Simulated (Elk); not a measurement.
# Yb: Kohn–Sham core eigenvalues

```
Yb
1.0
     0.00000    2.74310    2.74310
     2.74310    0.00000    2.74310
     2.74310    2.74310    0.00000
Yb
1
Direct
  0.00000 0.00000 0.00000
```

Conventional cell: a = 5.486 Å, b = 5.486 Å, c = 5.486 Å, α = 90.00°, β = 90.00°, γ = 90.00°. Yb (atom 1) is surrounded by 12 Yb at 3.88 Å.

The geometry is COD entry 9010997, unchecked; take it as a test cell.

Where the f shell is localised, expect the real compound to differ from this run without U.

Computed with DFT, PBE, all-electron APW+lo, Dirac cores, scalar-relativistic bands (Elk 11.2.3 with local patches).

The runs use a Γ-centred 10×10×10 k mesh, Fermi–Dirac smearing of 0.0816 eV, R·Kmax = 8 on the mean sphere radius, lmax = 10, no spin polarisation; no run of a second program bears this one out, and levels, gaps and moments can depend on Elk's basis and start.

Levels are Kohn–Sham eigenvalues in eV below the Fermi level. Cores are solved by the Dirac equation on point nuclei, without Breit or QED terms; the bands are scalar-relativistic. These are initial-state values: measured binding energies are usually larger (except deep s levels of the heaviest atoms), while splittings and shifts carry over better.

Yb (sphere radius 2.80 bohr, 68.18 e inside): 1s 61167.0, 2s 10355.0, 2p1/2 9875.6, 2p3/2 8828.5, 3s 2332.3, 3p1/2 2121.0, 3p3/2 1898.74, 3d3/2 1539.63, 3d5/2 1491.08, 4s 457.02, 4p1/2 371.54, 4p3/2 321.21, 4d3/2 180.76, 4d5/2 171.60

(1) What are the spin–orbit splittings of the core shells of Yb?

Shifts from these values (positive: deeper below the Fermi level) under changes of the run:

| change | Yb 1s (eV) | Yb 4d5/2 (eV) |
| --- | --- | --- |
| functional revPBE | ? | +0.02 |
| volume scaled by 1.03 | 0.00 | -0.01 |
| volume scaled by 0.97 | 0.00 | +0.01 |
| functional AM05 | -50.40 | ? |

(2) What belongs in the row "functional revPBE", column "Yb 1s (eV)"?

(3) What belongs in the row "functional AM05", column "Yb 4d5/2 (eV)"?

Results:

(1) 2p 1047.1 eV, 3p 222.3 eV, 3d 48.6 eV, 4p 50.3 eV, 4d 9.2 eV.

(2) +1.64.

(3) -0.33.

Time and hardware: 5 timed runs behind this needed 27 to 48 s of wall time each (median 32 s), on one thread of Arm Neoverse V2 (where recorded). Launch command of the longest: `OMP_NUM_THREADS=1 elk`. Some hosts were shared, so the times are rough.
